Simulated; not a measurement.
Ca2AsI: strain and displacement

```yaml
crystal:
  lattice:
    - [2.19850, 1.26930, 7.43000]
    - [-2.19850, 1.26930, 7.43000]
    - [0.00000, -2.53861, 7.43000]
  atoms:
    - { symbol: Ca, position: [0.23130, 0.23130, 0.23130] }
    - { symbol: Ca, position: [0.76870, 0.76870, 0.76870] }
    - { symbol: As, position: [0.50000, 0.50000, 0.50000] }
    - { symbol: I, position: [0.00000, 0.00000, 0.00000] }
```

Atom numbers follow the list: Ca1, Ca2, As3, I4.

The cell is COD entry 1538039, as deposited and not checked against the literature; nothing was relaxed.

No spin–orbit coupling, which matters for the heavy atoms here.

Theory: DFT, PBEsol, all-electron PAW with datasets made for the crystal, scalar-relativistic.

Sampling and basis: a Γ-centred 7×7×7 k mesh, Fermi–Dirac smearing of 0.03 eV, cutoff 280 eV (chosen by the program for this cell), no spin polarisation.

The unchanged cell is at -1.42 GPa.

x, y and z are the Cartesian axes of the cell as listed; fractional coordinates follow a strain, and an engineering shear is twice the off-diagonal strain component.

Vzz stands for the principal value of largest size of the field-gradient tensor, whatever its axis.

Spin–orbit coupling is left out, which moves gradients at and beside heavy atoms by some per cent and at worst by a factor of two.

With this change (equal xy, yz and zx engineering shear strains of -2 %), what becomes of the energy and stress and forces and field gradients and gap?

Energy change +3 meV/atom; stress change (xx, yy, zz, yz, xz, xy) 0.19, -0.04, 0.07, 0.53, 0.63, 0.62 GPa, compression positive; change of the force on Ca1 (0.102, 0.074, 0.006) eV/Å; Vzz in 10²¹ V/m²: Ca1 1.62 → 1.67 (η = 0.46), As3 2.48 → 2.88 (η = 0.95), I4 2.95 → 2.96 (η = 0.40); gap on the k mesh 1.54 → 1.50 eV.

With equal xy, yz and zx engineering shear strains of -1 %: energy change under 1 meV/atom; stress change (xx, yy, zz, yz, xz, xy) 0.07, -0.03, 0.02, 0.26, 0.31, 0.30 GPa, compression positive; change of the force on Ca1 (0.050, 0.036, 0.002) eV/Å; Vzz in 10²¹ V/m²: Ca1 1.62 → 1.63 (η = 0.22), As3 2.48 → 2.60 (η = 0.49), I4 2.95 → 2.95 (η = 0.20); gap on the k mesh 1.54 → 1.52 eV.

With this change (equal xy, yz and zx engineering shear strains of +1 %), what becomes of the energy and stress and forces and field gradients and gap?

Energy change under 1 meV/atom; stress change (xx, yy, zz, yz, xz, xy) -0.03, 0.06, 0.02, -0.25, -0.29, -0.28 GPa, compression positive; change of the force on Ca1 (-0.048, -0.034, 0.002) eV/Å; Vzz in 10²¹ V/m²: Ca1 1.62 → 1.63 (η = 0.20), As3 2.48 → 2.63 (η = 0.37), I4 2.95 → 2.95 (η = 0.19); gap on the k mesh 1.54 → 1.52 eV.

With this change (equal xy, yz and zx engineering shear strains of +2 %), what becomes of the energy and stress and forces and field gradients and gap?

Energy change +3 meV/atom; stress change (xx, yy, zz, yz, xz, xy) -0.01, 0.16, 0.07, -0.48, -0.57, -0.55 GPa, compression positive; change of the force on Ca1 (-0.093, -0.066, 0.006) eV/Å; Vzz in 10²¹ V/m²: Ca1 1.62 → 1.68 (η = 0.36), As3 2.48 → 3.10 (η = 0.52), I4 2.95 → 2.96 (η = 0.38); gap on the k mesh 1.54 → 1.50 eV.

Time and hardware: 5 timed runs behind this (inputs of 4 atoms) took 67 s to 2.7 min of wall time each (median 2.6 min), on one thread of Arm Neoverse V1. Launch command: `dft run input.yaml --threads 1 --pin off --max-ram 4096MiB --backend cpu --events-out ev --progress --plain --runs-dir out`. The hosts were shared with other jobs. The program was a development build.
